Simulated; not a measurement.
# NbRu3 (P-6m2): further runs

One crystal, NbRu3, is run at these levels: PBEsol; tasks: relaxation of cell and atoms.

Program: an electronic-structure code. These are calculated values, not measurements. Logs are shortened: lines on timing, memory, paths and dates and some standing lists are left out, and cuts for length are marked.

**1. The structure**

Symmetry: P-6m2, No. 187, hexagonal system. The conventional cell has a = 2.775 Å, b = 2.775 Å, c = 9.013 Å, α = 90.00°, β = 90.00°, γ = 120.00°. Ru (site symmetry 3m) has 9 Ru at 2.66 to 2.78 Å and 3 Nb at 2.88 Å as nearest neighbours. Ru (site symmetry -6m2) is surrounded by 12 Ru at 2.66 to 2.78 Å. Nb (site symmetry -6m2) is surrounded by 6 Nb at 2.78 Å and 6 Ru at 2.88 Å.

The cell comes from a database or a generator and needn't be the stable form of this composition.

**2. Relaxation of cell and atoms, PBEsol, target pressure 20 GPa, at which the enthalpy is minimised**

input.yaml reads:

```yaml
crystal:
  lattice:
    - [2.7750604702, 0.0, 0.0]
    - [-1.3875302351, 2.4032728643, 0.0]
    - [0.0, 0.0, 9.013267]
  atoms:
    - { symbol: Ru, position: [0.3333333333, 0.6666666667, 0.235094] }
    - { symbol: Ru, position: [0.3333333333, 0.6666666667, 0.764906] }
    - { symbol: Ru, position: [0.0, 0.0, 0.0] }
    - { symbol: Nb, position: [0.0, 0.0, 0.5] }
hamiltonian:
  xc: pbesol
  pseudopotentials: { kind: paw }
kpoints:
  mp_grid: { grid: [11, 11, 3] }
scf:
  occupations: { method: fermi_dirac, width: 0.05 }
output:
  forces: true
  stress: true
  eigenvalues: true
relax:
  f_tol: 0.01
  max_steps: 40
  cell: { stress_tol: 0.05, p_target: 20.0 }
```

Potentials or basis: built-in PAW.

Run with:

```console
dft run input.yaml --threads 2 --pin off --max-ram 5632MiB --backend cpu --events-out ev --progress --plain --runs-dir out
```

Standard output:

```text
Warning: RAYON_NUM_THREADS=2 ignored (pool sized by the plan → 2); use --threads N
Engine: dft, aarch64-unknown-linux-gnu
Pseudopotentials: kind: paw
Pseudopotential: Ru, paw, valence charge 16, recommended cutoff 420 eV (normal), Ru.paw
Pseudopotential: Nb, paw, valence charge 13, recommended cutoff 420 eV (normal), Nb.paw
Functional definition: PBEsol
  exchange = pbesol_x
  correlation = pbesol_c
Crystal: 4 atoms, lattice volume = 60.112 Å³
Basis set: ecut = 420 eV, 1195 PW (Γ), exchange–correlation on 40×40×128 points (8 copies of the dense FFT grid, shifted against one another)
Bands: 37, of which v1, the nominal top of the filled ones, is band 31 counted from 1 (30 counted from 0)
Symmetry: 12 space group operations
Space group: P-6m2 (ITA 187), of the structure as read, at distance tolerance 3.9e-5 Å
k-points: 32 of 363 (time reversal used)
Non-local potential: Ru, projectors of the file, l = 0: 3, l = 1: 2, l = 2: 2, l = 3: 1
Non-local potential: Nb, projectors of the file, l = 0: 3, l = 1: 2, l = 2: 2, l = 3: 1
PAW form: soft (Blöchl's): semilocal exchange-correlation on the pseudo side does not see the compensation charge
PAW frozen core: Ru, regenerated for the run's functional, and the local potential with it (the file was generated under x = pbe(κ = 0.804, μ = 0.2195149727645171), c = pbe(β = 0.06672455060314922))
PAW frozen core: Nb, regenerated for the run's functional, and the local potential with it (the file was generated under x = pbe(κ = 0.804, μ = 0.2195149727645171), c = pbe(β = 0.06672455060314922))
PAW one-centre angular grid: Ru, 590 points (default); XC on 64 Gauss nodes
PAW one-centre angular grid: Nb, 590 points (default); XC on 64 Gauss nodes
Initial density: superposition of atomic densities (neutral atoms: chi_scale 0, normalization atom), corrected by the library's trained network
Initial wavefunctions: pseudopotential atomic-orbital guess
Functional: x = pbesol(κ = 0.804, μ = 0.12345679012345678), c = pbesol(β = 0.046)
SCF iter   1: F=—  HF=-21944.709239 eV  |F-HF|=—  |Δ(HF+E_count)|=         —  Δρ=1.66e-2  dr2=4.14e-1  ethr=1.77e-3  ⟨swp⟩=5.4  Hψ=3841  notcnv=0
preconditioner: auto → Kerker (q_TF=auto, 2.735 Å⁻¹)  [metal: Δε(μ)=0.037 eV  Ē_g=4.515 eV  σ=0.050 eV  W_gap=0.18  n_scr=24 (ndim 8)  ℏωp=25.8 eV  f_vac=0.000  D(μ)=3.20/eV (n_scr^D=38)]
SCF iter   2: F=—  HF=-21944.690465 eV  |F-HF|=—  |Δ(HF+E_count)|=   1.88e-2  Δρ=7.84e-3  dr2=9.64e-2  ethr=6.78e-4  ⟨swp⟩=1.1  Hψ=1442  notcnv=0
SCF iter   3: F=—  HF=-21944.684626 eV  |F-HF|=—  |Δ(HF+E_count)|=   5.84e-3  Δρ=1.15e-3  dr2=1.29e-3  ethr=1.58e-4  ⟨swp⟩=1.2  Hψ=1179  notcnv=0  defer=14
SCF iter   4: F=—  HF=-21944.684500 eV  |F-HF|=—  |Δ(HF+E_count)|=   1.26e-4  Δρ=1.98e-4  dr2=6.77e-5  ethr=2.12e-6  ⟨swp⟩=2.3  Hψ=2147  notcnv=0  defer=14
SCF iter   5: F=—  HF=-21944.684521 eV  |F-HF|=—  |Δ(HF+E_count)|=   2.13e-5  Δρ=7.17e-5  dr2=1.12e-5  ethr=1.11e-7  ⟨swp⟩=1.8  Hψ=1398  notcnv=0  defer=14
SCF iter   6: F=—  HF=-21944.684521 eV  |F-HF|=—  |Δ(HF+E_count)|=   7.10e-7  Δρ=1.82e-5  dr2=2.70e-7  ethr=1.84e-8  ⟨swp⟩=1.2  Hψ=1176  notcnv=0  defer=14
SCF iter   7: F=-21944.684521 eV  HF=-21944.684521 eV  |F-HF|=7.49e-9  |Δ(HF+E_count)|=   7.31e-9  Δρ=3.16e-6  dr2=1.01e-8  ethr=1.64e-10  ⟨swp⟩=5.8  Hψ=3909  notcnv=0
SCF 1 converged in 7 iterations: F = -21944.684521 eV  dr2 = 1.01e-8
relax step   1: F+E_penalty+E_count = -21944.68452051 eV  Δ(F+E_penalty+E_count) = +0.000e0 eV  max|allowed force component| = 2.786e-1 eV/Å  Δτ_max = 0.0000 Å  P = -12.288 GPa  Ω = 60.112 Å³  (7 SCF iters, dr2 threshold 1.00e-7 eV, accepted)
Crystal: 4 atoms, lattice volume = 51.809 Å³
Basis set: ecut = 420 eV, 1031 PW (Γ), exchange–correlation on 40×40×128 points (8 copies of the dense FFT grid, shifted against one another)
[... 57 lines left out ...]
iter 5 did not close the SCF: its close was put off for the readings that it lacked (scf_convergence_deferred on its scf_iter line)
SCF iter   5: F=-21944.597075 eV  HF=-21944.597075 eV  |F-HF|=2.55e-10  |Δ(HF+E_count)|=  3.64e-12  Δρ=3.87e-7  dr2=2.82e-10  ethr=1.97e-12  ⟨swp⟩=1.4  Hψ=1336  notcnv=0
SCF iter   6: F=-21944.597075 eV  HF=-21944.597075 eV  |F-HF|=1.09e-11  |Δ(HF+E_count)|=  1.46e-11  Δρ=1.42e-7  dr2=8.64e-12  ethr=1.00e-12  ⟨swp⟩=1.5  Hψ=2583  notcnv=0
SCF 6 converged in 6 iterations: F = -21944.597075 eV  dr2 = 8.64e-12
relax step   6: F+E_penalty+E_count = -21944.59707532 eV  Δ(F+E_penalty+E_count) = +1.462e-4 eV  max|allowed force component| = 8.743e-4 eV/Å  Δτ_max = 0.0005 Å  P = +20.001 GPa  Ω = 53.952 Å³  energy of the carried Pulay correction = +1.376e-3 eV  (6 SCF iters, dr2 threshold 1.46e-8 eV, accepted)
Basis set: ecut = 420 eV, 1091 PW (Γ), exchange–correlation on 36×36×120 points (8 copies of the dense FFT grid, shifted against one another)
Initial wavefunctions: pseudopotential atomic-orbital guess (no wavefunctions were taken with the density)
iter 1 solved again at ethr=6.32e-8 eV; its pass at ethr=3.10e-3 eV (dr2=3.86e-5 eV) is discarded
SCF iter   1: F=—  HF=-21944.595068 eV  |F-HF|=—  |Δ(HF+E_count)|=         —  Δρ=2.60e-4  dr2=5.57e-6  ethr=6.32e-8  ⟨swp⟩=3.0  Hψ=7489  notcnv=0
preconditioner: auto → Kerker (q_TF=auto, 2.785 Å⁻¹)  [metal: Δε(μ)=0.018 eV  Ē_g=5.179 eV  σ=0.050 eV  W_gap=0.09  n_scr=12 (ndim 8)  ℏωp=27.2 eV  f_vac=0.000  D(μ)=2.89/eV (n_scr^D=38)]
SCF iter   2: F=—  HF=-21944.595101 eV  |F-HF|=—  |Δ(HF+E_count)|=   3.37e-5  Δρ=1.36e-4  dr2=1.42e-6  ethr=9.13e-9  ⟨swp⟩=1.1  Hψ=1217  notcnv=0
SCF iter   3: F=—  HF=-21944.595102 eV  |F-HF|=—  |Δ(HF+E_count)|=   3.06e-7  Δρ=9.59e-6  dr2=1.84e-8  ethr=2.33e-9  ⟨swp⟩=2.9  Hψ=2161  notcnv=0
SCF iter   4: F=—  HF=-21944.595102 eV  |F-HF|=—  |Δ(HF+E_count)|=   2.92e-9  Δρ=6.29e-7  dr2=2.15e-10  ethr=3.01e-11  ⟨swp⟩=2.1  Hψ=1635  notcnv=0
iter 5 did not close the SCF: its close was put off for the readings that it lacked (scf_convergence_deferred on its scf_iter line)
SCF iter   5: F=-21944.595102 eV  HF=-21944.595102 eV  |F-HF|=3.64e-12  |Δ(HF+E_count)|=  1.46e-11  Δρ=1.46e-7  dr2=5.57e-12  ethr=1.00e-12  ⟨swp⟩=1.9  Hψ=1383  notcnv=0
SCF iter   6: F=-21944.595102 eV  HF=-21944.595102 eV  |F-HF|=3.64e-12  |Δ(HF+E_count)|=    0.00e0  Δρ=2.75e-8  dr2=3.83e-13  ethr=1.00e-12  ⟨swp⟩=2.9  Hψ=3799  notcnv=0
SCF 7 converged in 6 iterations: F = -21944.595102 eV  dr2 = 3.83e-13
relax step   7: F+E_penalty+E_count = -21944.59510160 eV  Δ(F+E_penalty+E_count) = +1.974e-3 eV  max|allowed force component| = 1.527e-3 eV/Å  Δτ_max = 0.0000 Å  P = +20.037 GPa  Ω = 53.952 Å³  stress off target by 4.18e-2 GPa  SCF on the basis re-selected at this cell (its energy is not comparable with the rows above)  (6 SCF iters)
basis re-selected at this cell: Δ(F+E_penalty+E_count) = +1.974e-3 eV, ΔP = +0.036 GPa vs the last step (what re-selecting the basis moved, of the pressure what is left beyond the Pulay correction that the steps carried, after the strain that the cell walked since its last selection, with what the two solves' SCF thresholds leave and, on support functions, any second-order correction that the steps lacked; it is no measure of the basis error at this ecutwfc). The dense FFT grid was sized anew with the basis: this SCF ran on 18×18×60 points, the steps before it on 20×20×64, so part of this shift can come from that change (see relax.cell in the input reference). This SCF's stress stands 4.18e-2 GPa from its target on what of the cell is left free (relax.cell.stress_tol is 5.00e-2 GPa) and its largest allowed force component is 1.53e-3 eV/Å (relax.f_tol is 1.00e-2 eV/Å): within both
SCF converged after 6 iterations
Free energy (F): -21944.595102 eV
Harris-Foulkes:  -21944.595102 eV  (|F-HF|=3.64e-12)
Internal energy: -21944.570564 eV  (E = F + TS)
E sigma→0 (E₀):  -21944.582833 eV
Entropy (-TS):   -0.024538 eV (-6.135 meV/atom)
Fermi energy:    23.921956 eV
--- Per-component energies (eV) ---
  E_band       = -133.626648
  E_kinetic    = 1953.026140
  E_local      = -4686.297558  (includes V_loc(G=0)·N_el)
  E_nonlocal   = 1157.593722
  E_hartree    = 1578.035019
  E_xc         = -748.547568
  E_vxc        = -936.048006  (∫ρ·V_xc dr)
  E_paw        = -13217.323385  (= ΣΔE_a)
  E_vpaw       = -777.970347  (= ΣTr[D̂ρ^β])
  E_aug_tail   = -0.000605  (compensation charges beyond the density's cutoff)
  E_ewald      = -7982.004925
  E_core_change = 0.948597  (= ΣΔE_core)
  E_smearing   = -0.024538  (= −TS)
  E_closure    = 0.000000  (closes the sum)
  Σ components = -21944.595102   (vs F -21944.595102, Δ=0.00e0)
--- Forces (eV/Å), atoms counted from 1 ---
  atom   1  Ru    -0.00000000    -0.00000000     0.00152699
  atom   2  Ru    -0.00000000    -0.00000000    -0.00152699
  atom   3  Ru     0.00000000     0.00000000     0.00000000
  atom   4  Nb     0.00000000     0.00000000     0.00000000
  max |Σ_I F_I| component: 4.63e-18 eV/Å
--- Stress (GPa, compression-positive) ---
       20.041767       0.000000       0.000000
        0.000000      20.041767       0.000000
        0.000000       0.000000      20.026032
  P = ⅓ Tr σ = 20.0365 GPa (200.365 kbar)
--- Band table (eV; the first three rows and the last of 32) ---
  k-point 0: bands = ["-49.2697", "-48.8721", "-48.8436", "-30.5684", "-19.6734", "-18.9446", "-18.8266", "-18.8266", "-18.5605", "-18.4274", "-18.4274", "-18.4092", "-18.4092", "-6.7308", "-5.4038", "-5.4038", "15.9554", "17.3992", "17.8181", "18.8174", "20.8852", "20.8852", "21.1725", "21.1725", "21.2598", "21.4701", "21.7552", "21.7552", "22.1143", "22.9739", "22.9739", "23.7033", "23.7033", "25.0794", "25.0794", "25.1825", "25.1825"]
  k-point 1: bands = ["-49.2697", "-48.8722", "-48.8435", "-30.5684", "-19.6695", "-18.9570", "-18.8266", "-18.8266", "-18.5518", "-18.4275", "-18.4275", "-18.4091", "-18.4091", "-6.7310", "-5.4038", "-5.4038", "16.1905", "17.2453", "17.5389", "18.7411", "20.8743", "20.8743", "21.1789", "21.1789", "21.2147", "21.7198", "21.7454", "21.7454", "22.8385", "22.9763", "22.9763", "23.9354", "23.9354", "24.5266", "24.5266", "24.5592", "25.5003"]
  k-point 2: bands = ["-49.2580", "-48.8622", "-48.8355", "-30.5335", "-19.6504", "-19.0073", "-18.8453", "-18.8240", "-18.5983", "-18.4781", "-18.4627", "-18.4436", "-18.4229", "-6.6992", "-5.6119", "-5.4491", "16.2752", "17.6622", "18.1151", "19.1102", "20.5800", "20.6074", "21.0604", "21.1189", "21.3451", "21.4783", "21.7995", "21.9988", "22.3028", "22.6383", "22.8527", "23.6750", "23.8190", "23.8540", "25.1317", "25.2275", "25.3444"]
  k-point 31: bands = ["-49.1018", "-48.7315", "-48.7313", "-30.0572", "-19.5949", "-19.4328", "-19.4129", "-19.0677", "-19.0039", "-18.8890", "-18.8222", "-18.7309", "-18.6613", "-7.3021", "-6.8482", "-6.2716", "18.2560", "18.8232", "19.1500", "19.4232", "19.7425", "20.0005", "20.2412", "20.5477", "21.2678", "21.5079", "21.9306", "22.5531", "22.8736", "23.7379", "24.5816", "25.2502", "25.6572", "26.0513", "26.0872", "27.7401", "31.2441"]
--- Relaxed structure (6 steps of the walk, 6 accepted, 1 SCFs on fresh bases) ---
  F+E_penalty+E_count = -21944.59510160 eV   max|allowed force component| = 1.527e-3 eV/Å   (the final SCF, on the basis selected at the relaxed cell)
  cell:  # Å, volume = 53.9520 Å³
    - [2.672574441339898, -3.638276871127649e-34, 0.0]
    - [-1.336287220669949, 2.3145173597053557, 0.0]
    - [0.0, 0.0, 8.722024209956409]
  atoms:
    - { symbol: Ru, position: [0.3333333333333333, 0.6666666666666666, 0.23599200215144558] }
    - { symbol: Ru, position: [0.3333333333333333, 0.6666666666666666, 0.7640079978485544] }
    - { symbol: Ru, position: [0.0, -2.7755575615628914e-17, 0.0] }
    - { symbol: Nb, position: [0.0, -2.7755575615628914e-17, 0.5] }
```

Run time: 24 s. Hardware: 2 threads of Arm Neoverse V1, shared host; peak memory 0.36 GiB.

What came out:

* Free energy: -21944.5951 eV
* Relaxed volume: 13.49 Å³/atom
* Relaxed cell: a = 2.673 Å, b = 2.673 Å, c = 8.722 Å, α = 90.00°, β = 90.00°, γ = 120.00°
* Space group after relaxing (to 0.05 Å): P-6m2 (No. 187)
* Energy change on relaxing (the enthalpy is what falls): +22.4 meV/atom
* Ionic steps: 7
* Pressure after relaxing: 20.0 GPa
* Band gap on the k mesh: none (metal or under the smearing width)

The path:
```tsv
step	energy change (eV)	largest force (eV/Å)	volume (Å³)
1	0.0000	0.2786	60.11
2	0.4612	0.0613	51.81
3	0.0410	0.0355	54.35
4	0.0844	0.0112	53.98
5	0.0873	0.0105	53.95
6	0.0874	0.0009	53.95
7	0.0894	0.0015	53.95
```

Final structure:
```yaml
crystal:
  lattice:
    - [2.67257, 0.00000, 0.00000]
    - [-1.33629, 2.31452, 0.00000]
    - [0.00000, 0.00000, 8.72202]
  atoms:
    - { symbol: Ru, position: [0.33333, 0.66667, 0.23599] }
    - { symbol: Ru, position: [0.33333, 0.66667, 0.76401] }
    - { symbol: Ru, position: [0.00000, 0.00000, 0.00000] }
    - { symbol: Nb, position: [0.00000, 0.00000, 0.50000] }
```

Levels at points of the mesh, in eV from the Fermi level:
```
           k point  band 28  band 29  band 30  band 31  band 32  band 33
(0.00, 0.00, 0.00)    -2.17    -1.81    -0.95    -0.95    -0.22    -0.22
```

Caveat: the plane-wave basis is chosen anew once the cell has moved, so the energies of steps on either side of that aren't comparable; the PAW data sets come from PBE, with cores solved anew for the run's functional, which leaves a small shift of forces and pressure.

**3. Relaxation of cell and atoms, PBEsol, target pressure 30 GPa, at which the enthalpy is minimised**

input.yaml, as its differences from that of step 2:

```diff
@@ -24,2 +24,2 @@
   max_steps: 40
-  cell: { stress_tol: 0.05, p_target: 20.0 }
+  cell: { stress_tol: 0.05, p_target: 30.0 }
```

Potentials or basis: built-in PAW.

Run with:

```console
dft run input.yaml --threads 2 --pin off --max-ram 5632MiB --backend cpu --events-out ev --progress --plain --runs-dir out
```

Run time: 27 s. Hardware: 2 threads of Arm Neoverse V1, shared host; peak memory 0.36 GiB.

The run converged. Its results:

```
Free energy                                            : -21944.3846 eV
Relaxed volume                                         : 13.15 Å³/atom
Relaxed cell                                           : a = 2.650 Å, b = 2.650 Å, c = 8.649 Å, α = 90.00°, β = 90.00°, γ = 120.00°
Space group after relaxing (to 0.05 Å)                 : P-6m2 (No. 187)
Energy change on relaxing (the enthalpy is what falls) : +75.0 meV/atom
Ionic steps                                            : 8
Pressure after relaxing                                : 30.0 GPa
Band gap on the k mesh                                 : none (metal or under the smearing width)
```

Step by step:
```tsv
step	energy change (eV)	largest force (eV/Å)	volume (Å³)
1	0.0000	0.2786	60.11
2	0.4643	0.1426	51.80
3	0.2646	0.0018	52.78
4	0.2972	0.0037	52.60
5	0.2983	0.0009	52.59
6	0.3009	0.0018	52.59
7	0.2999	0.0001	52.60
8	0.2999	0.0001	52.60
```

Final structure:
```cif
data_structure
_symmetry_space_group_name_H-M 'P 1'
_symmetry_Int_Tables_number 1
_cell_length_a 2.6499
_cell_length_b 2.6499
_cell_length_c 8.6494
_cell_angle_alpha 90.000
_cell_angle_beta 90.000
_cell_angle_gamma 120.000
_cell_volume 52.60
loop_
_atom_site_label
_atom_site_type_symbol
_atom_site_fract_x
_atom_site_fract_y
_atom_site_fract_z
_atom_site_occupancy
Ru1 Ru 0.33333 0.66667 0.23672 1
Ru2 Ru 0.33333 0.66667 0.76328 1
Ru3 Ru 0.00000 0.00000 0.00000 1
Nb1 Nb 0.00000 0.00000 0.50000 1
```

Levels at points of the mesh, in eV from the Fermi level:
| k point | band 28 | band 29 | band 30 | band 31 | band 32 | band 33 |
| --- | --- | --- | --- | --- | --- | --- |
| (0.00, 0.00, 0.00) | -2.24 | -1.86 | -0.97 | -0.97 | -0.25 | -0.25 |

Caveat: the plane-wave basis is chosen anew once the cell has moved, so the energies of steps on either side of that aren't comparable; the PAW data sets come from PBE, with cores solved anew for the run's functional, which leaves a small shift of forces and pressure.
